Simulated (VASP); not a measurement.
# Cu2O (Cuprite) (Pn-3m) in VASP: a series of runs

The runs below take Cu2O (Cuprite) through relaxation of cell and atoms, with PBEsol+rVV10, RPBE+D3.

All numbers are computed with VASP 6.6.1; they aren't measurements. Logs are shortened: lines on timing, memory, paths and dates and some standing lists are left out, and cuts for length are marked.

## Step 1: The crystal as given

It takes space group Pn-3m (No. 224, cubic). Conventional cell: a = 4.260 Å, b = 4.260 Å, c = 4.260 Å, α = 90.00°, β = 90.00°, γ = 90.00°. Around Cu (site symmetry -3m) lie 2 O at 1.84 Å. O (site symmetry -43m) has 4 Cu at 1.84 Å as nearest neighbours.

## Step 2: Relaxation of cell and atoms, PBEsol+rVV10

The input, INCAR:

```
SYSTEM = Cu2O
PREC = Accurate ; ENCUT = 600
EDIFF = 1E-6 ; ISMEAR = -1
SIGMA = 0.05 ; LREAL = .FALSE.
LASPH = .TRUE. ; NELM = 60
ALGO = Normal ; ISIF = 3
LWAVE = .FALSE. ; LCHARG = .FALSE.
GGA = PS ; LUSE_VDW = .TRUE.
IVDW_NL = 2 ; BPARAM = 20.0
CPARAM = 0.0093 ; IBRION = 2
NSW = 60 ; EDIFFG = -0.02
```

The input, KPOINTS:

```
regular mesh
0
G
  6 6 6
  0 0 0
```

The input, POSCAR:

```
Cu2O
1.0
    4.2600000000      0.0000000000      0.0000000000
    0.0000000000      4.2600000000      0.0000000000
    0.0000000000      0.0000000000      4.2600000000
Cu O
4 2
Direct
    0.7500000000      0.2500000000      0.7500000000
    0.7500000000      0.7500000000      0.2500000000
    0.2500000000      0.7500000000      0.7500000000
    0.2500000000      0.2500000000      0.2500000000
    0.5000000000      0.5000000000      0.5000000000
    0.0000000000      0.0000000000      0.0000000000
```

Potentials or basis: VASP PAW PBE potentials, release 64 (Cu, O).

Command:

```console
$ cat potpaw_PBE.64/Cu/POTCAR potpaw_PBE.64/O/POTCAR > POTCAR
$ mpirun -np 1 vasp_std > vasp.out
```

OUTCAR:

```text
SYSTEM = Cu2O
   PREC = Accurate
   ENCUT = 600
   EDIFF = 1E-6
   ISMEAR = -1
   LREAL = .FALSE.
   LASPH = .TRUE.
   NELM = 60
   ISIF = 3
   GGA = PS
   IVDW_NL = 2
   BPARAM = 20.0
   IBRION = 2
   NSW = 60
   EDIFFG = -0.02

 ion  position               nearest neighbor table
   1  0.750  0.250  0.750-   5 1.84   6 1.84
   2  0.750  0.750  0.250-   5 1.84   6 1.84
   3  0.250  0.750  0.750-   5 1.84   6 1.84
   4  0.250  0.250  0.250-   5 1.84   6 1.84
   5  0.500  0.500  0.500-   1 1.84   2 1.84   3 1.84   4 1.84
   6  0.000  0.000  0.000-   1 1.84   2 1.84   3 1.84   4 1.84

  LATTYP: Found a simple cubic cell.
 ALAT       =     4.2600000000

  Lattice vectors:

 A1 = (   4.2600000000,   0.0000000000,   0.0000000000)
 A2 = (   0.0000000000,   4.2600000000,   0.0000000000)
 A3 = (   0.0000000000,   0.0000000000,   4.2600000000)

Analysis of symmetry for initial positions (statically):
=====================================================================
 Subroutine PRICEL returns:
 Original cell was already a primitive cell.

 Routine SETGRP: Setting up the symmetry group for a
 simple cubic supercell.

 Subroutine GETGRP returns: Found 48 space group operations
 (whereof 24 operations were pure point group operations)
 out of a pool of 48 trial point group operations.

The static configuration has the point symmetry T_d .
 The point group associated with its full space group is O_h .

Analysis of symmetry for dynamics (positions and initial velocities):
=====================================================================
 Subroutine PRICEL returns:
 Original cell was already a primitive cell.

 Routine SETGRP: Setting up the symmetry group for a
 simple cubic supercell.

 Subroutine GETGRP returns: Found 48 space group operations
 (whereof 24 operations were pure point group operations)
 out of a pool of 48 trial point group operations.

The dynamic configuration has the point symmetry T_d .
 The point group associated with its full space group is O_h .

 Subroutine INISYM returns: Found 48 space group operations
 (whereof 24 operations are pure point group operations),
 and found     1 'primitive' translations

----------------------------------------------------------------------------------------

                                     Primitive cell

  volume of cell :      77.3088

  direct lattice vectors                    reciprocal lattice vectors
     4.260000000  0.000000000  0.000000000     0.234741784  0.000000000  0.000000000
     0.000000000  4.260000000  0.000000000     0.000000000  0.234741784  0.000000000
     0.000000000  0.000000000  4.260000000     0.000000000  0.000000000  0.234741784

  length of vectors
     4.260000000  4.260000000  4.260000000     0.234741784  0.234741784  0.234741784

  position of ions in fractional coordinates (direct lattice)
     0.750000000  0.250000000  0.750000000
     0.750000000  0.750000000  0.250000000
     0.250000000  0.750000000  0.750000000
     0.250000000  0.250000000  0.250000000
     0.500000000  0.500000000  0.500000000
     0.000000000  0.000000000  0.000000000

  ion indices of the primitive-cell ions
   primitive index   ion index
                 1           1
                 2           2
                 3           3
                 4           4
                 5           5
                 6           6

----------------------------------------------------------------------------------------

 KPOINTS: regular mesh

Automatic generation of k-mesh.
 Grid dimensions read from file:
 generate k-points for:    6    6    6

 Generating k-lattice:

  Cartesian coordinates                     Fractional coordinates (reciprocal lattice)
     0.039123631  0.000000000  0.000000000     0.166666667  0.000000000  0.000000000
     0.000000000  0.039123631  0.000000000     0.000000000  0.166666667  0.000000000
     0.000000000  0.000000000  0.039123631     0.000000000  0.000000000  0.166666667

  Length of vectors
     0.039123631  0.039123631  0.039123631

  Shift w.r.t. Gamma in fractional coordinates (k-lattice)
     0.000000000  0.000000000  0.000000000

 Subroutine IBZKPT returns following result:
 ===========================================

 Found     20 irreducible k-points:

 Following reciprocal coordinates:
            Coordinates               Weight
  0.000000  0.000000  0.000000      1.000000
  0.166667  0.000000  0.000000      6.000000
  0.333333  0.000000  0.000000      6.000000
  0.500000  0.000000  0.000000      3.000000
  0.166667  0.166667  0.000000     12.000000
  0.333333  0.166667  0.000000     24.000000
[... 12 lines left out ...]
  0.500000  0.500000  0.333333      6.000000
  0.500000  0.500000  0.500000      1.000000
   k-points           NKPTS =     20   k-points in BZ     NKDIM =     20   number of bands    NBANDS=     33
   number of dos      NEDOS =    301   number of ions     NIONS =      6
   total plane-waves  NPLWV =  46656
   dimension x,y,z NGX =    36 NGY =   36 NGZ =   36
   dimension x,y,z NGXF=    72 NGYF=   72 NGZF=   72
   ions per type =               4   2
   NGX,Y,Z   is equivalent  to a cutoff of  14.05, 14.05, 14.05 a.u.
   NGXF,Y,Z  is equivalent  to a cutoff of  28.10, 28.10, 28.10 a.u.
 SYSTEM =  Cu2O
   PREC   = accura    normal or accurate (medium, high low for compatibility)
   ISTART =      0    job   : 0-new  1-cont  2-samecut
   ICHARG =      2    charge: 1-file 2-atom 10-const
   ISPIN  =      1    spin polarized calculation?
   LNONCOLLINEAR =      F non collinear calculations
   LSORBIT =      F    spin-orbit coupling
   LASPH  =      T    aspherical Exc in radial PAW
   ENCUT  =  600.0 eV  44.10 Ry    6.64 a.u.   8.51  8.51  8.51*2*pi/ulx,y,z
   NELM   =     60;   NELMIN=  2; NELMDL= -5     # of ELM steps
   EDIFF  = 0.1E-05   stopping-criterion for ELM
   LREAL  =      F    real-space projection
   EDIFFG = -.2E-01   stopping-criterion for IOM
   NSW    =     60    number of steps for IOM
   IBRION =      2    ionic relax: 0-MD 1-quasi-New 2-CG
   NFREE  =      1    steps in history (QN), initial steepest desc. (CG)
   ISIF   =      3    stress and relaxation
   ISYM   =      2    0-nonsym 1-usesym 2-fastsym
   POTIM  = 0.5000    time-step for ionic-motion
   TEBEG  =    0.0;   TEEND  =   0.0 temperature during run
   PSTRESS=    0.0 pullay stress
   NELECT =      56.0000    total number of electrons
   NUPDOWN=      -1.0000    fix difference up-down
   EMIN   =  10.00;   EMAX   =-10.00  energy-range for DOS
   EFERMI =   0.00;   METHOD = LEGACY
   ISMEAR =    -1;   SIGMA  =   0.05  broadening in eV -4-tet -1-fermi 0-gaus
   EFERMI_NEDOS =   21; number of points for ismear=-14 and -15
   IALGO  =     38    algorithm
   IMIX   =      4    mixing-type and parameters
     AMIX     =   0.40;   BMIX     =  1.00
     AMIX_MAG =   1.60;   BMIX_MAG =  1.00
  volume/ion in A,a.u.               =      12.88        86.95
  Fermi-wavevector in a.u.,A,eV,Ry     =   1.470261  2.778391 29.411289  2.161669
  Thomas-Fermi vector in A             =   2.585540
   LORBIT       =      0    0 simple, 1 ext, 2 COOP (PROOUT), +10 PAW based schemes
   GGA     = PS    functional components
   LHFCALC =     F    Hartree Fock is set to
   AEXX    =    0.0000 exact exchange contribution
   IVDW_NL    =     2    kernel type
   BPARAM     =20.0000
   IVDW    =     0    specifies the selected vdW correction
   LEPSILON=     F    determine dielectric tensor
   LRPA    =     F    only Hartree local field effects (RPA)
 conjugate gradient relaxation of ions
 non-spin polarized calculation
  energy-cutoff  :      600.00
  volume of cell :       77.31
 maximum number of plane-waves:      2601
 NGX is ok and might be reduce to    36
   NGX = 17   NGY = 17   NGZ = 17

--------------------------------------- Ionic step        1  -------------------------------------------

 number of electron      55.9999977 magnetization

 Free energy of the ion-electron system (eV)
  ---------------------------------------------------
  ext. energy  EPLUGINS =         0.00000000
  ---------------------------------------------------
  free energy    TOTEN  =       -29.19307582 eV

  energy without entropy =      -29.19296303  energy(sigma->0) =      -29.19301943

------------------------ aborting loop because EDIFF is reached ----------------------------------------

  FORCE on cell =-STRESS in cart. coord.  units (eV):
  Direction    XX          YY          ZZ          XY          YZ          ZX
  --------------------------------------------------------------------------------------
  -------------------------------------------------------------------------------------
  Total       -1.5231163     -1.5231163     -1.5231163      0.0000000      0.0000000      0.0000000
  in kB      -31.5656579    -31.5656579    -31.5656579      0.0000000      0.0000000      0.0000000
  external PRESSURE =     -31.5656579 kB  Pullay stress =       0.0000000 kB
[... 65 lines left out ...]
  energy  without entropy=      -29.2084896610  energy(sigma->0) =      -29.20851537

--------------------------------------- Ionic step        3  -------------------------------------------

 number of electron      56.0000024 magnetization

 Free energy of the ion-electron system (eV)
  ---------------------------------------------------
  ext. energy  EPLUGINS =         0.00000000
  ---------------------------------------------------
  free energy    TOTEN  =       -29.21268216 eV

  energy without entropy =      -29.21261609  energy(sigma->0) =      -29.21264912

 E-fermi :   5.2150     XC(G=0): -11.4395

 val. band max:        4.8881917703   @ k =   0.0000   0.0000   0.0000
 cond. band min:       5.4478417344   @ k =   0.0000   0.0000   0.0000
 fundamental gap:      0.5596499641
 Fermi energy:         5.2149797951

 k-point     1 :       0.0000    0.0000    0.0000
  band No.  band energies     occupation
      1     -15.4258      2.00000
      2     -14.6169      2.00000
      3      -2.6423      2.00000
      4      -2.6423      2.00000
      5      -2.6423      2.00000
      6      -0.1900      2.00000
[... 742 lines left out ...]
  FREE ENERGIE OF THE ION-ELECTRON SYSTEM (eV)
  ---------------------------------------------------
  free  energy   TOTEN  =       -29.2126821617 eV

  energy  without entropy=      -29.2126160870  energy(sigma->0) =      -29.21264912

 reached required accuracy - stopping structural energy minimisation
```

Wall time 5 min (1 thread of Intel Xeon Platinum 8488C (Sapphire Rapids), shared host); peak memory 0.4 GiB.

Results:

| Item | Value |
| --- | --- |
| Free energy | -29.2127 eV |
| Relaxed volume | 12.56 Å³/atom |
| Relaxed cell | a = 4.224 Å, b = 4.224 Å, c = 4.224 Å, α = 90.00°, β = 90.00°, γ = 90.00° |
| Space group after relaxing (to 0.05 Å) | Pn-3m (No. 224) |
| Energy gained by relaxing | 3.3 meV/atom |
| Ionic steps | 3 |
| Pressure after relaxing | 0.0 GPa |
| Band gap on the k mesh | 0.56 eV, direct |

Step by step:
```csv
step,energy change (eV),largest force (eV/Å),pressure (GPa),volume (Å³)
1,0.0000,0.0000,-3.16,77.31
2,-0.0155,0.0000,1.46,74.50
3,-0.0196,0.0000,-0.01,75.36
```

Final structure:
```xyz
6
Lattice="4.2239 0.0000 0.0000 0.0000 4.2239 0.0000 0.0000 0.0000 4.2239" Properties=species:S:1:pos:R:3 pbc="T T T"
Cu    3.1679    1.0560    3.1679
Cu    3.1679    3.1679    1.0560
Cu    1.0560    3.1679    3.1679
Cu    1.0560    1.0560    1.0560
O     2.1119    2.1119    2.1119
O     0.0000    0.0000    0.0000
```

Levels at points of the mesh, in eV from the valence-band top:
```csv
k point,band 25,band 26,band 27,band 28,band 29,band 30,band 31,band 32
"(0.00, 0.00, 0.00)",-1.62,0.00,0.00,0.00,0.56,1.08,1.08,8.05
"(0.50, 0.00, 0.00)",-1.24,-1.24,-0.42,-0.42,2.29,2.29,4.16,4.16
"(0.50, 0.50, 0.00)",-1.25,-1.25,-0.69,-0.69,1.87,1.87,3.87,3.87
"(0.50, 0.50, 0.50)",-1.04,-0.59,-0.59,-0.59,2.35,2.35,2.35,4.95
```

Caveat: the PAW data sets were made with another functional, which shifts forces and pressure a little.

## Step 3: Relaxation of cell and atoms, RPBE+D3

The input, INCAR:

```
SYSTEM = Cu2O
PREC = Accurate
ENCUT = 600
EDIFF = 1E-6
ISMEAR = -1
SIGMA = 0.05
LREAL = .FALSE.
LASPH = .TRUE.
NELM = 60
ALGO = Normal
ISIF = 3
LWAVE = .FALSE.
LCHARG = .FALSE.
GGA = RP
IVDW = 11
IBRION = 2
NSW = 40
EDIFFG = -0.01
```

The input, KPOINTS:

```
Automatic mesh
0
G
  6 6 6
  0 0 0
```

POSCAR is that of step 2.

Potentials or basis: VASP PAW PBE potentials, release 64 (Cu, O).

Command:

```console
$ cat potpaw_PBE.64/Cu/POTCAR potpaw_PBE.64/O/POTCAR > POTCAR
$ mpirun -np 1 vasp_std > vasp.out
```

Run time: 2.2 min. Hardware: 1 thread of Intel Xeon Platinum 8488C (Sapphire Rapids), shared host; peak memory 0.24 GiB.

Results (log left out):

- Free energy: -27.1631 eV
- Relaxed volume: 13.56 Å³/atom
- Relaxed cell: a = 4.333 Å, b = 4.333 Å, c = 4.333 Å, α = 90.00°, β = 90.00°, γ = 90.00°
- Space group after relaxing (to 0.05 Å): Pn-3m (No. 224)
- Energy gained by relaxing: 11.4 meV/atom
- Ionic steps: 3
- Pressure after relaxing: 0.1 GPa
- Band gap on the k mesh: 0.44 eV, direct
- Dispersion energy per atom: -0.401 eV

Step by step:
| step | energy change (eV) | largest force (eV/Å) | pressure (GPa) | volume (Å³) |
| --- | --- | --- | --- | --- |
| 1 | 0.0000 | 0.0000 | 5.81 | 77.31 |
| 2 | -0.0626 | 0.0000 | -1.41 | 82.66 |
| 3 | -0.0685 | 0.0000 | 0.07 | 81.35 |

Final structure:
```yaml
crystal:
  lattice:
    - [4.33291, 0.00000, 0.00000]
    - [0.00000, 4.33291, 0.00000]
    - [0.00000, 0.00000, 4.33291]
  atoms:
    - { symbol: Cu, position: [0.75000, 0.25000, 0.75000] }
    - { symbol: Cu, position: [0.75000, 0.75000, 0.25000] }
    - { symbol: Cu, position: [0.25000, 0.75000, 0.75000] }
    - { symbol: Cu, position: [0.25000, 0.25000, 0.25000] }
    - { symbol: O, position: [0.50000, 0.50000, 0.50000] }
    - { symbol: O, position: [0.00000, 0.00000, 0.00000] }
```

Levels at points of the mesh, in eV from the valence-band top:
| k point | band 25 | band 26 | band 27 | band 28 | band 29 | band 30 | band 31 | band 32 |
| --- | --- | --- | --- | --- | --- | --- | --- | --- |
| (0.00, 0.00, 0.00) | -1.47 | 0.00 | 0.00 | 0.00 | 0.44 | 1.44 | 1.44 | 7.69 |
| (0.50, 0.00, 0.00) | -1.11 | -1.11 | -0.36 | -0.36 | 2.16 | 2.16 | 4.28 | 4.28 |
| (0.50, 0.50, 0.00) | -1.13 | -1.13 | -0.60 | -0.60 | 1.92 | 1.92 | 3.77 | 3.77 |
| (0.50, 0.50, 0.50) | -0.94 | -0.53 | -0.53 | -0.53 | 2.56 | 2.56 | 2.56 | 4.74 |

Caveat: the PAW data sets were made with another functional, which shifts forces and pressure a little. A k mesh can miss the band edges.

## Step 4: For comparison

An earlier run on the cell as given: functional PBE; potentials or basis VASP PAW PBE potentials, release 64 (Cu, O); cutoff 520 eV; k mesh 6 × 6 × 6; occupations fermi-dirac, width 0.05 eV; no spin polarisation.

* Pressure: 4.0 GPa
* Band gap on the k mesh: 0.54 eV, direct

## Step 5: Overview

| task | level | cell | cutoff (eV) | gap on the mesh (eV) | pressure (GPa) | relaxed volume (Å³/atom) |
| --- | --- | --- | --- | --- | --- | --- |
| relaxation of cell and atoms | PBEsol+rVV10 | relaxed | 600 | 0.56 | 0.0 | 12.56 |
| relaxation of cell and atoms | RPBE+D3 | relaxed | 600 | 0.44 | 0.1 | 13.56 |
| single point | PBE | as given | 520 | 0.54 | 4.0 | - |

Alike in all rows: potentials or basis VASP PAW PBE potentials, release 64 (Cu, O); no spin polarisation; k mesh 6 × 6 × 6; smearing fermi-dirac 0.05 eV.

Caveats: the PAW data sets were made with another functional, which shifts forces and pressure a little (some runs).

Total energies depend on the potentials used, so only differences within one code and one set of settings carry meaning.
